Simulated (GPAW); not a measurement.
Here is a GPAW 26.7.0 calculation.

Contents of run.py:

```python
import spglib
from ase import Atoms
from ase.dft.bandgap import bandgap
from ase.io import read, write
from ase.units import GPa
from gpaw import GPAW, PW

atoms = read('MgSe.cif')
cell, positions, numbers = spglib.find_primitive(
    (atoms.cell[:], atoms.get_scaled_positions(), atoms.numbers), symprec=1e-4)
atoms = Atoms(numbers, cell=cell, scaled_positions=positions, pbc=True)

calc = GPAW(mode=PW(600),
            xc='LDA',
            kpts={'size': (6, 6, 6), 'gamma': True},
            occupations={'name': 'fermi-dirac', 'width': 0.05},
            nbands=16,
            maxiter=120,
            txt='gpaw.txt')
atoms.calc = calc
energy = atoms.get_potential_energy()
forces = atoms.get_forces()
stress = atoms.get_stress()
calc.write('gs.gpw')
write('result.traj', atoms)
print(f'Energy: {energy:.6f} eV')
print('Forces (eV/A):')
print(forces.round(4))
print('Stress (GPa):', (stress / GPa).round(3))
print('Fermi level:', round(calc.get_fermi_level(), 4), 'eV')
print(f'Gap: {bandgap(calc)[0]:.4f} eV, direct: {bandgap(calc, direct=True)[0]:.4f} eV')
```

Contents of MgSe.cif:

```cif
data_MgSe
_cell_length_a 5.93785539
_cell_length_b 5.93785539
_cell_length_c 5.93785539
_cell_angle_alpha 90.00000000
_cell_angle_beta 90.00000000
_cell_angle_gamma 90.00000000
_space_group_name_H-M_alt 'F-43m'
_space_group_name_Hall 'F -4 2 3'
_space_group_IT_number 216
loop_
_space_group_symop_operation_xyz
'x,y,z'
'y,-x,-z'
'-x,-y,z'
'-y,x,-z'
'x,-y,-z'
'y,x,z'
'-x,y,-z'
'-y,-x,z'
'z,x,y'
'-z,y,-x'
'z,-x,-y'
'-z,-y,x'
'-z,x,-y'
'z,y,x'
'-z,-x,y'
'z,-y,-x'
'y,z,x'
'-x,-z,y'
'-y,z,-x'
'x,-z,-y'
'-y,-z,x'
'x,z,y'
'y,-z,-x'
'-x,z,-y'
'x,y+1/2,z+1/2'
'y,-x+1/2,-z+1/2'
'-x,-y+1/2,z+1/2'
'-y,x+1/2,-z+1/2'
'x,-y+1/2,-z+1/2'
'y,x+1/2,z+1/2'
'-x,y+1/2,-z+1/2'
'-y,-x+1/2,z+1/2'
'z,x+1/2,y+1/2'
'-z,y+1/2,-x+1/2'
'z,-x+1/2,-y+1/2'
'-z,-y+1/2,x+1/2'
'-z,x+1/2,-y+1/2'
'z,y+1/2,x+1/2'
'-z,-x+1/2,y+1/2'
'z,-y+1/2,-x+1/2'
'y,z+1/2,x+1/2'
'-x,-z+1/2,y+1/2'
'-y,z+1/2,-x+1/2'
'x,-z+1/2,-y+1/2'
'-y,-z+1/2,x+1/2'
'x,z+1/2,y+1/2'
'y,-z+1/2,-x+1/2'
'-x,z+1/2,-y+1/2'
'x+1/2,y,z+1/2'
'y+1/2,-x,-z+1/2'
'-x+1/2,-y,z+1/2'
'-y+1/2,x,-z+1/2'
'x+1/2,-y,-z+1/2'
'y+1/2,x,z+1/2'
'-x+1/2,y,-z+1/2'
'-y+1/2,-x,z+1/2'
'z+1/2,x,y+1/2'
'-z+1/2,y,-x+1/2'
'z+1/2,-x,-y+1/2'
'-z+1/2,-y,x+1/2'
'-z+1/2,x,-y+1/2'
'z+1/2,y,x+1/2'
'-z+1/2,-x,y+1/2'
'z+1/2,-y,-x+1/2'
'y+1/2,z,x+1/2'
'-x+1/2,-z,y+1/2'
'-y+1/2,z,-x+1/2'
'x+1/2,-z,-y+1/2'
'-y+1/2,-z,x+1/2'
'x+1/2,z,y+1/2'
'y+1/2,-z,-x+1/2'
'-x+1/2,z,-y+1/2'
'x+1/2,y+1/2,z'
'y+1/2,-x+1/2,-z'
'-x+1/2,-y+1/2,z'
'-y+1/2,x+1/2,-z'
'x+1/2,-y+1/2,-z'
'y+1/2,x+1/2,z'
'-x+1/2,y+1/2,-z'
'-y+1/2,-x+1/2,z'
'z+1/2,x+1/2,y'
'-z+1/2,y+1/2,-x'
'z+1/2,-x+1/2,-y'
'-z+1/2,-y+1/2,x'
'-z+1/2,x+1/2,-y'
'z+1/2,y+1/2,x'
'-z+1/2,-x+1/2,y'
'z+1/2,-y+1/2,-x'
'y+1/2,z+1/2,x'
'-x+1/2,-z+1/2,y'
'-y+1/2,z+1/2,-x'
'x+1/2,-z+1/2,-y'
'-y+1/2,-z+1/2,x'
'x+1/2,z+1/2,y'
'y+1/2,-z+1/2,-x'
'-x+1/2,z+1/2,-y'
loop_
_atom_site_label
_atom_site_type_symbol
_atom_site_symmetry_multiplicity
_atom_site_Wyckoff_symbol
_atom_site_fract_x
_atom_site_fract_y
_atom_site_fract_z
_atom_site_occupancy
Se1 Se 4 c 0.2500000000 0.2500000000 0.2500000000 1
Mg1 Mg 4 a 0.0000000000 0.0000000000 0.0000000000 1
```

Potentials or basis: the program's PAW data sets (release 1.2.1) made for this functional, pw.

Launch:

```console
$ OMP_NUM_THREADS=1 python run.py
```

**Question.** Estimate the pressure.

**Answer.** -1.6 GPa.

**Question.** Predict the band gap on the k mesh.

**Answer.** 2.41 eV, direct.

Caveat: the cutoff is short for stress and forces, so pressures can be off by a GPa or more.

The LDA single point behind this (2 atoms in its input) took 8 s on one thread of Intel Xeon at 2.6 GHz (Ice Lake). The host was shared with other jobs, which can slow a run.
